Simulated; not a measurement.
Density of states of LaN

```cif
data_structure
_symmetry_space_group_name_H-M 'Fm-3m'
_symmetry_Int_Tables_number 225
_cell_length_a 5.3006
_cell_length_b 5.3006
_cell_length_c 5.3006
_cell_angle_alpha 90.000
_cell_angle_beta 90.000
_cell_angle_gamma 90.000
_cell_volume 148.93
loop_
_atom_site_label
_atom_site_type_symbol
_atom_site_symmetry_multiplicity
_atom_site_Wyckoff_symbol
_atom_site_fract_x
_atom_site_fract_y
_atom_site_fract_z
_atom_site_occupancy
La1 La 4 a 0.00000 0.00000 0.00000 1
N1 N 4 b 0.50000 0.00000 0.00000 1
```

The runs use the primitive cell with vectors (0.000, 2.650, 2.650), (2.650, 0.000, 2.650), (2.650, 2.650, 0.000) Å, to which the k mesh refers.

The cell is the one relaxed in the Materials Project (mp-256), not relaxed further here; entries there can be hypothetical.

Spin–orbit coupling is left out, though it moves levels of the heavy atoms by tenths of an eV or more.

These are results of DFT, r2SCAN, all-electron LAPW, scalar-relativistic, not measurements.

Numerical set-up: a Γ-centred 12×12×12 k mesh, Fermi–Dirac smearing of 0.05 eV, basis error target 0.5 meV/atom, no spin polarisation.

**Question.** Which of the resolved shells contributes most in the top eV of the valence band?

**Answer.** N 2p, with 71 % of all states there; La 5d follows with 17 %.

**Question.** Where is the centre of the filled La 5d states between -14 eV and the top of the filled states?

**Answer.** -2.91 eV from the valence-band top.

**Question.** Tabulate the density of states.

**Answer.** States per eV and cell, averaged over 0.4 eV, from -3.1 to 2.7 eV, with energies (bin centres) from the valence-band top; empty bins are left out. The partial columns, the largest 5 alone, are projections on Löwdin-orthogonalised atomic shells (those that the program's projection atoms carry: the occupied ones and, for some elements, an empty d or f shell; other empty shells have no column), summed over atoms of an element. Weights on diffuse s and p shells depend on that basis and aren't pure angular character.
```csv
E (eV),total,N 2p,La 5d,La 4f,La 5p,La 6s
-3.0,0.15,0.08,0.05,0.00,0.00,0.01
-2.6,0.94,0.52,0.28,0.01,0.01,0.08
-2.2,2.16,1.32,0.57,0.04,0.03,0.15
-1.8,2.96,1.94,0.79,0.07,0.05,0.07
-1.4,2.47,1.67,0.57,0.08,0.07,0.04
-1.0,2.99,2.08,0.60,0.12,0.13,0.02
-0.6,2.91,2.08,0.49,0.14,0.16,0.01
-0.2,0.41,0.33,0.04,0.01,0.03,0.00
0.2,0.01,0.00,0.01,0.00,0.00,0.00
0.6,0.15,0.02,0.13,0.01,0.00,0.00
1.0,0.30,0.04,0.23,0.03,0.00,0.00
1.4,0.43,0.05,0.32,0.06,0.00,0.00
1.8,0.60,0.06,0.42,0.11,0.00,0.00
2.2,0.89,0.08,0.56,0.23,0.00,0.00
2.6,1.15,0.09,0.62,0.40,0.00,0.01
```

The run behind this (2 atoms in its input) took 20 s on one thread (processor not recorded). Command: `dft run input.yaml --threads 1 --pin off --max-ram 2048MiB --backend cpu --events-out ev --progress --plain --runs-dir out`. The program was a development build.
